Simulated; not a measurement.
**TbAs: a closer look at a trial structure**

Aim: for this structure of TbAs, see whether it has a gap, which orbitals make up the states near it and how charge is shared.

Program: an electronic-structure code. Level of theory: DFT PBE, scalar-relativistic, plane waves, PAW; 4f electrons in the core of a trivalent norm-conserving potential. These are calculated values, not measurements.

### 1 The starting structure

It takes space group Fm-3m (No. 225, cubic). Conventional cell: a = 5.844 Å, b = 5.844 Å, c = 5.844 Å, α = 90.00°, β = 90.00°, γ = 90.00°. Tb (site symmetry m-3m) has 6 As at 2.92 Å in its first shell of neighbours. Around As (site symmetry m-3m) lie 6 Tb at 2.92 Å.

As a file:

```
CELL_PARAMETERS angstrom
0.00000 2.92182 2.92182
2.92182 0.00000 2.92182
2.92182 2.92182 0.00000
ATOMIC_POSITIONS crystal
Tb 0.00000 0.00000 0.00000
As 0.50000 0.50000 0.50000
```

It is the end of an earlier relaxation with the same method, from a database cell with other species swapped in; it is a trial structure. At a tolerance of 0.05 Å it has space group Fm-3m (No. 225); it has 24.94 Å³/atom, an uncorrected energy of -1.55 eV/atom over the elements.

### 2 Bands, states and charges

Contents of input.yaml:

```yaml
crystal:
  lattice:
    - [0.0, 2.9218172219, 2.9218172219]
    - [2.9218172219, 0.0, 2.9218172219]
    - [2.9218172219, 2.9218172219, 0.0]
  atoms:
    - { symbol: Tb, position: [0.0, 0.0, 0.0] }
    - { symbol: As, position: [0.5, 0.5, 0.5] }
basis:
  ecutwfc: 690
kpoints:
  mp_grid: { grid: [16, 16, 16] }
  band_path:
    path:
      - [[0.0, 0.0, 0.0], [0.5, 0.0, 0.5], [0.625, 0.25, 0.625]]
      - [[0.375, 0.375, 0.75], [0.0, 0.0, 0.0], [0.5, 0.5, 0.5], [0.5, 0.25, 0.75], [0.5, 0.0, 0.5]]
    npoints: 14
hamiltonian:
  xc: pbe
  pseudopotentials:
    kind: paw
    paw: { Tb: "pseudopotentials/pbe/nc/lanthanide_3plus/Tb.nc.paw" }
scf:
  occupations: { method: gaussian, width: 0.1 }
  n_extra_bands: 6
output:
  forces: true
  stress: true
  eigenvalues: true
  populations: true
  dos: { projected: true, de: 0.02, nscf_kmesh: { grid: [20, 20, 20] } }
  bader: true
```

Command:

```sh
$ dft run input.yaml --threads 1 --pin off --max-ram 2560MiB --backend cpu --events-out ev --progress --plain --runs-dir out
```

The log of the run:

```text
Error: output.bader: true with hamiltonian.pseudopotentials: <unaugmented record beside PAW files> — this reads the all-electron partial waves of every species, and a norm-conserving record has none; drop the request, or put every species on PAW files
```

It took 0.04 s on 1 thread of Arm Neoverse V2, shared host; peak memory 0.062 GiB.

The input was turned down before any cycle.

### 3 Electronic structure at the relaxed geometry

input.yaml, as its differences from that of step 2:

```diff
@@ -12,7 +12,2 @@
   mp_grid: { grid: [16, 16, 16] }
-  band_path:
-    path:
-      - [[0.0, 0.0, 0.0], [0.5, 0.0, 0.5], [0.625, 0.25, 0.625]]
-      - [[0.375, 0.375, 0.75], [0.0, 0.0, 0.0], [0.5, 0.5, 0.5], [0.5, 0.25, 0.75], [0.5, 0.0, 0.5]]
-    npoints: 14
 hamiltonian:
@@ -31,2 +26,6 @@
   dos: { projected: true, de: 0.02, nscf_kmesh: { grid: [20, 20, 20] } }
-  bader: true
+  bader: false
+  write_density: true
+  write_potential: true
+  elf: true
+  volumetric_format: npy
```

Command:

```sh
$ dft run input.yaml --threads 1 --pin off --max-ram 2560MiB --backend cpu --events-out ev --progress --plain --runs-dir out
```

The log of the run:

```text
Warning: RAYON_NUM_THREADS=1 ignored (pool sized by the plan → 1); use --threads N
Tb: read from a norm-conserving record beside PAW files; such a site has no one-centre terms, and under a hybrid no exact exchange with its core (scaled_semilocal), whatever hamiltonian.pseudopotentials.frozen_core_exchange says
scf.n_extra_bands = 6 over 13 filled bands (N_el = 26.0): the run solves 19 bands
Engine: dft, aarch64-unknown-linux-gnu
Pseudopotentials: kind: paw
Pseudopotential: Tb, nc, valence charge 11, recommended cutoff 680.284656 eV (normal), <dir>
Pseudopotential: As, paw, valence charge 15, recommended cutoff 420 eV (normal), As.paw
Functional definition: PBE
  parameter kappa = 0.804
  parameter beta = 0.06672455060314922
  exchange = pbe_x(kappa = kappa, mu = beta*pi^2/3)
  correlation = pbe_c(beta = beta)
Crystal: 2 atoms, lattice volume = 49.887 Å³
Basis set: ecut = 690 eV, 2085 PW (Γ), exchange–correlation on 72×72×72 points (8 copies of the dense FFT grid, shifted against one another)
Bands: 19, of which v1, the nominal top of the filled ones, is band 13 counted from 1 (12 counted from 0)
Symmetry: 48 space group operations
Space group: Fm-3m (ITA 225), of the structure as read, at distance tolerance 3.7e-5 Å
k-points: 145 of 4096
Non-local potential: Tb, projectors of the file, l = 0: 2, l = 1: 2, l = 2: 2, l = 3: 1
Non-local potential: As, projectors of the file, l = 0: 2, l = 1: 2, l = 2: 3, l = 3: 1
PAW form: soft (Blöchl's): semilocal exchange-correlation on the pseudo side does not see the compensation charge
PAW one-centre angular grid: As, 590 points (default); XC on 64 Gauss nodes
Initial density: superposition of atomic densities (chi_scale 0.1, normalization cell)
Initial wavefunctions: pseudopotential atomic-orbital guess
Functional: x = pbe(κ = 0.804, μ = 0.2195149727645171), c = pbe(β = 0.06672455060314922)
SCF iter   1: F=—  HF=-6019.929950 eV  |F-HF|=—  |Δ(HF+E_count)|=         —  Δρ=3.25e-2  dr2=1.01e0  ethr=3.10e-3  ⟨swp⟩=6.7  Hψ=14230  notcnv=0  defer=5
preconditioner: auto → Kerker (q_TF=auto, 2.447 Å⁻¹)  [metal: Δε(μ)=0.031 eV  Ē_g=8.939 eV  σ=0.100 eV  W_gap=0.17  n_scr=14 (ndim 8)  ℏωp=14.9 eV  f_vac=0.000  D(μ)=0.14/eV (n_scr^D=0)]
SCF iter   2: F=—  HF=-6019.756014 eV  |F-HF|=—  |Δ(HF+E_count)|=   1.74e-1  Δρ=1.95e-2  dr2=3.33e-1  ethr=3.10e-3  ⟨swp⟩=2.0  Hψ=4548  notcnv=0  defer=175
SCF iter   3: F=—  HF=-6019.696214 eV  |F-HF|=—  |Δ(HF+E_count)|=   5.98e-2  Δρ=4.50e-3  dr2=1.02e-2  ethr=1.28e-3  ⟨swp⟩=4.0  Hψ=5585  notcnv=0  defer=175
SCF iter   4: F=—  HF=-6019.690447 eV  |F-HF|=—  |Δ(HF+E_count)|=   5.77e-3  Δρ=2.40e-3  dr2=1.51e-3  ethr=3.91e-5  ⟨swp⟩=2.8  Hψ=5245  notcnv=0  defer=175
SCF iter   5: F=—  HF=-6019.691655 eV  |F-HF|=—  |Δ(HF+E_count)|=   1.21e-3  Δρ=3.58e-4  dr2=7.04e-5  ethr=5.83e-6  ⟨swp⟩=2.1  Hψ=3060  notcnv=0  defer=175
SCF iter   6: F=—  HF=-6019.691702 eV  |F-HF|=—  |Δ(HF+E_count)|=   4.68e-5  Δρ=1.03e-4  dr2=8.04e-6  ethr=2.71e-7  ⟨swp⟩=2.5  Hψ=3539  notcnv=0  defer=175
SCF iter   7: F=—  HF=-6019.691704 eV  |F-HF|=—  |Δ(HF+E_count)|=   2.21e-6  Δρ=2.44e-5  dr2=3.53e-7  ethr=3.09e-8  ⟨swp⟩=2.2  Hψ=3180  notcnv=0  defer=175
SCF iter   8: F=-6019.691705 eV  HF=-6019.691705 eV  |F-HF|=1.71e-9  |Δ(HF+E_count)|=   4.86e-8  Δρ=3.35e-6  dr2=3.72e-9  ethr=3.85e-10  ⟨swp⟩=15.8  Hψ=19950  notcnv=0
SCF 1 converged in 8 iterations: F = -6019.691705 eV  dr2 = 3.72e-9
NSCF: frozen V_eff on 256 k-points
SCF converged after 8 iterations
Free energy (F): -6019.691705 eV
Harris-Foulkes:  -6019.691705 eV  (|F-HF|=1.71e-9)
Internal energy: -6019.690439 eV  (E = F + TS)
E sigma→0 (E₀):  -6019.691072 eV
Entropy (-TS):   -0.001266 eV (-0.633 meV/atom)
Fermi energy:    10.760958 eV
--- Per-component energies (eV) ---
  E_band       = -322.069356
  E_kinetic    = 384.413150
  E_local      = -2295.682213  (includes V_loc(G=0)·N_el)
  E_nonlocal   = -638.975274
  E_hartree    = 1137.452113
  E_xc         = -373.846746
  E_vxc        = -278.342187  (∫ρ·V_xc dr)
  E_paw        = -1835.456455  (= ΣΔE_a)
  E_vpaw       = 231.615600  (= ΣTr[D̂ρ^β])
  E_aug_tail   = -0.000003  (compensation charges beyond the density's cutoff)
  E_ewald      = -2397.595011
  E_smearing   = -0.001266  (= −TS)
  E_closure    = -0.000000  (closes the sum)
  Σ components = -6019.691705   (vs F -6019.691705, Δ=0.00e0)
--- Forces (eV/Å), atoms counted from 1 ---
  atom   1  Tb    -0.00000000     0.00000000    -0.00000000
  atom   2  As     0.00000000    -0.00000000    -0.00000000
  max |Σ_I F_I| component: 9.20e-31 eV/Å
--- Stress (GPa, compression-positive) ---
       -0.001665       0.000000      -0.000000
        0.000000      -0.001665       0.000000
        0.000000      -0.000000      -0.001665
  P = ⅓ Tr σ = -0.0017 GPa (-0.017 kbar)
--- Band table (eV; the first three rows and the last of 145) ---
  k-point 0: bands = ["-34.8781", "-23.6429", "-23.6429", "-23.6285", "-23.6285", "-23.6285", "-11.5336", "-11.5336", "-11.5336", "-0.1813", "11.2953", "11.2953", "11.2953", "12.1698", "12.1698", "12.1698", "12.9883", "12.9883", "14.1959"]
  k-point 1: bands = ["-34.8777", "-23.6430", "-23.6430", "-23.6285", "-23.6285", "-23.6285", "-11.5428", "-11.5341", "-11.5341", "-0.1354", "10.8039", "10.9994", "10.9994", "12.2765", "12.2765", "12.3669", "13.3157", "13.3157", "14.5261"]
  k-point 2: bands = ["-34.8767", "-23.6430", "-23.6430", "-23.6285", "-23.6284", "-23.6284", "-11.5689", "-11.5357", "-11.5357", "-0.0015", "9.9491", "10.4736", "10.4736", "12.4823", "12.4823", "12.5458", "14.0458", "14.0458", "15.3123"]
  k-point 144: bands = ["-34.8660", "-23.6431", "-23.6418", "-23.6281", "-23.6281", "-23.6272", "-11.6630", "-11.6630", "-11.6136", "1.0081", "8.4053", "8.5327", "8.5327", "13.6150", "13.6150", "14.6028", "15.5568", "15.7303", "20.1673"]
--- Löwdin populations: 2 sites ---
  site symbol       q [e]
     0     Tb     10.5318
     1     As     15.4357
  spilling = 0.001252 (of n_electrons = 26.000000)
```

It took 34 s on 1 thread of Arm Neoverse V2, shared host; peak memory 0.54 GiB.

By site:

```csv
atom,Löwdin electrons
Tb1,10.53
As2,15.44
```

Counts of states by energy window (eV from the Fermi level), total and by projection:

```
from  to  total  Tb 5d  As 4p
  -8  -7   0.00   0.00   0.00
  -7  -6   0.00   0.00   0.00
  -6  -5   0.00   0.00   0.00
  -5  -4   0.10   0.03   0.05
  -4  -3   1.17   0.28   0.68
  -3  -2   1.56   0.41   1.03
  -2  -1   2.62   0.93   1.63
  -1   0   0.54   0.16   0.37
   0   1   0.32   0.22   0.09
   1   2   0.81   0.63   0.12
   2   3   1.40   1.11   0.13
```

The solved bands begin to run out at 3.4 eV, so nothing above is shown.

Below -8 eV lie 20 or so more states.

The maps below are laid out on this run's own conventional cell (a, b, c = 5.844, 5.844, 5.844 Å).

Density in a lattice plane of the grid's cell (edges 5.84 and 5.84 Å, at 0.000 of the third edge), which holds Tb and As.

Values in e/Å³, 12 rows by 12 columns:
```
 2.59  2.14  0.41  0.19  0.41  2.13  7.58  2.13  0.41  0.19  0.40  2.15
 0.74  0.41  0.12  0.11  0.21  0.41  0.56  0.41  0.21  0.11  0.12  0.40
 0.26  0.19  0.11  0.08  0.11  0.19  0.26  0.19  0.11  0.08  0.11  0.19
 0.56  0.41  0.21  0.11  0.12  0.41  0.74  0.40  0.12  0.11  0.21  0.41
 7.58  2.13  0.41  0.19  0.41  2.14  2.59  2.15  0.40  0.19  0.41  2.13
29.45  7.58  0.56  0.26  0.74  2.59  0.43  2.59  0.74  0.26  0.56  7.58
 7.58  2.13  0.41  0.19  0.40  2.15  2.59  2.14  0.41  0.19  0.41  2.13
 0.56  0.41  0.21  0.11  0.12  0.40  0.74  0.41  0.12  0.11  0.21  0.41
 0.26  0.19  0.11  0.08  0.11  0.19  0.26  0.19  0.11  0.08  0.11  0.19
 0.74  0.40  0.12  0.11  0.21  0.41  0.56  0.41  0.21  0.11  0.12  0.41
 2.59  2.15  0.40  0.19  0.41  2.13  7.58  2.13  0.41  0.19  0.41  2.14
 0.43  2.59  0.74  0.26  0.56  7.58 29.45  7.58  0.56  0.26  0.74  2.59
```
Columns run along the first of these edges and rows up along the second, over one cell in 12 and 12 even steps from the bottom left corner. Atoms in the plane (fractional): Tb at (0.00, 0.00), Tb at (0.50, 0.50), As at (0.00, 0.50), As at (0.50, 0.00).

ELF in the same plane.

Values, 12 rows by 12 columns:
```
0.72 0.85 0.35 0.33 0.71 0.57 0.35 0.57 0.71 0.33 0.35 0.85
0.60 0.35 0.07 0.26 0.68 0.71 0.70 0.71 0.68 0.26 0.07 0.35
0.35 0.33 0.26 0.19 0.26 0.33 0.35 0.33 0.26 0.19 0.26 0.33
0.70 0.71 0.68 0.26 0.07 0.35 0.60 0.35 0.07 0.26 0.68 0.71
0.35 0.57 0.71 0.33 0.35 0.85 0.72 0.85 0.35 0.33 0.71 0.57
0.25 0.35 0.70 0.35 0.60 0.72 0.00 0.72 0.60 0.35 0.70 0.35
0.35 0.57 0.71 0.33 0.35 0.85 0.72 0.85 0.35 0.33 0.71 0.57
0.70 0.71 0.68 0.26 0.07 0.35 0.60 0.35 0.07 0.26 0.68 0.71
0.35 0.33 0.26 0.19 0.26 0.33 0.35 0.33 0.26 0.19 0.26 0.33
0.60 0.35 0.07 0.26 0.68 0.71 0.70 0.71 0.68 0.26 0.07 0.35
0.72 0.85 0.35 0.33 0.71 0.57 0.35 0.57 0.71 0.33 0.35 0.85
0.00 0.72 0.60 0.35 0.70 0.35 0.25 0.35 0.70 0.35 0.60 0.72
```
Columns run along the first of these edges and rows up along the second, over one cell in 12 and 12 even steps from the bottom left corner. Atoms in the plane (fractional): Tb at (0.00, 0.00), Tb at (0.50, 0.50), As at (0.00, 0.50), As at (0.50, 0.00).

Both are smooth fields of the valence electrons: close to the nuclei they are not physical.

The highest ELF values outside the cores: 0.72 beside As, off the lines to its neighbours, 1.2 Å from As.

### 4 Variant: starting moments, dispersion d3bjatm, spin_polarized true, ecutwfc left out

Contents of input.yaml:

```yaml
crystal:
  lattice:
    - [0.0, 2.9218172219, 2.9218172219]
    - [2.9218172219, 0.0, 2.9218172219]
    - [2.9218172219, 2.9218172219, 0.0]
  atoms:
    - { symbol: Tb, position: [0.0, 0.0, 0.0], spin: 0.2 }
    - { symbol: As, position: [0.5, 0.5, 0.5], spin: 0.2 }
kpoints:
  mp_grid: { grid: [16, 16, 16] }
hamiltonian:
  xc: pbe
  pseudopotentials:
    kind: paw
    paw: { Tb: "pseudopotentials/pbe/nc/lanthanide_3plus/Tb.nc.paw" }
  dispersion: d3bjatm
scf:
  occupations: { method: gaussian, width: 0.1 }
output:
  forces: true
  eigenvalues: true
  stress: true
magnetization:
  spin_polarized: true
```

Command:

```sh
$ dft run input.yaml --threads 1 --pin off --max-ram 2560MiB --backend cpu --events-out ev --progress --plain --runs-dir out
```

The log of the run, cut to the lines that bear on the results:

```text
Warning: RAYON_NUM_THREADS=1 ignored (pool sized by the plan → 1); use --threads N
Tb: read from a norm-conserving record beside PAW files; such a site has no one-centre terms, and under a hybrid no exact exchange with its core (scaled_semilocal), whatever hamiltonian.pseudopotentials.frozen_core_exchange says
[...]
Pseudopotentials: kind: paw
Pseudopotential: Tb, nc, valence charge 11, recommended cutoff 680.284656 eV (normal), <dir>
Pseudopotential: As, paw, valence charge 15, recommended cutoff 420 eV (normal), As.paw
Functional definition: PBE
[...]
Crystal: 2 atoms, lattice volume = 49.887 Å³
Basis set: ecut = 680.284656 eV, 1989 PW (Γ), exchange–correlation on 72×72×72 points (8 copies of the dense FFT grid, shifted against one another)
Bands: 18, of which v1, the nominal top of the filled ones, is band 13 counted from 1 (12 counted from 0)
Symmetry: 48 space group operations
Space group: Fm-3m (ITA 225), of the structure as read, at distance tolerance 3.7e-5 Å
[...]
WARN: the starting moments were not kept: the SCF closed with an absolute magnetisation of 2.1e-6 μB, where they sum to 0.4 μB in size (2 sites). That is at most 0.1 of that sum. Measured as dr2_m measures the in/out step, that magnetisation stands 3.4e-13 eV from none, at or under the [...]
SCF converged after 12 iterations
Magnetization: -0.0000 μB (13.0000 up, 13.0000 down)
Absolute magnetization: 0.0000 μB (∫|ρ↑−ρ↓|, with the PAW one-centre terms)
Spin contamination: 0.0000 ħ² per cell (⟨S²⟩ above its minimum at these occupations)
Per-site moments (μB) at R_I (Å): [(-3.701088956319118e-7, 1.20524960403375), (8.884371427448222e-7, 1.20524960403375)]
Free energy (F): -6020.449701 eV
[...]
E sigma→0 (E₀):  -6020.449068 eV
Entropy (-TS):   -0.001266 eV (-0.633 meV/atom)
Fermi energy:    10.760967 eV
[...]
--- Forces (eV/Å), atoms counted from 1 ---
  atom   1  Tb    -0.00000000     0.00000000     0.00000000
  atom   2  As     0.00000000    -0.00000000     0.00000000
[...]
--- Stress (GPa, compression-positive) ---
       -2.393925      -0.000000      -0.000000
       -0.000000      -2.393925       0.000000
       -0.000000       0.000000      -2.393925
  P = ⅓ Tr σ = -2.3939 GPa (-23.939 kbar)
--- Band table (eV; the first three rows and the last of 290) ---
  k-point 0 ↑: bands = ["-34.8781", "-23.6427", "-23.6427", "-23.6283", "-23.6283", "-23.6283", "-11.5335", "-11.5335", "-11.5335", "-0.1813", "11.2953", "11.2953", "11.2953", "12.1699", "12.1699", "12.1699", "12.9883", "12.9883"]
[...]
```

Run time: 36 s. Hardware: 1 thread of Arm Neoverse V2, shared host; peak memory 0.61 GiB.

```csv
run,ending,energy change,pressure (GPa),gap (eV),force (eV/Å),cycles,time
step 3,converged,0,0.0,0.00,0.00,8,34 s
variant,converged,-379.0 meV/atom (dispersion and other settings together),-2.4,0.00,0.00,12,36 s
```

Changing the spin polarisation, dispersion term and cutoff moves the energy by -379.0 meV/atom, and the pressure goes from 0.0 to -2.4 GPa. The moments died out, so spin adds nothing to this shift.

### 5 Results

| quantity | value |
| --- | --- |
| gap | none (metal) |
| states at the Fermi level | 0.22 per eV per cell |

**Reading.** Bands cross the Fermi level: a metal at this level of theory. Of the projected weight within 0.25 eV of the Fermi level, the largest part is As 4p (50 %) and Tb 5d (49 %). These runs have no spin-orbit coupling; with Tb it would split and shift bands. The lanthanide's 4f electrons sit in the core of its potential, so it is trivalent by construction and shows no f bands or moments.

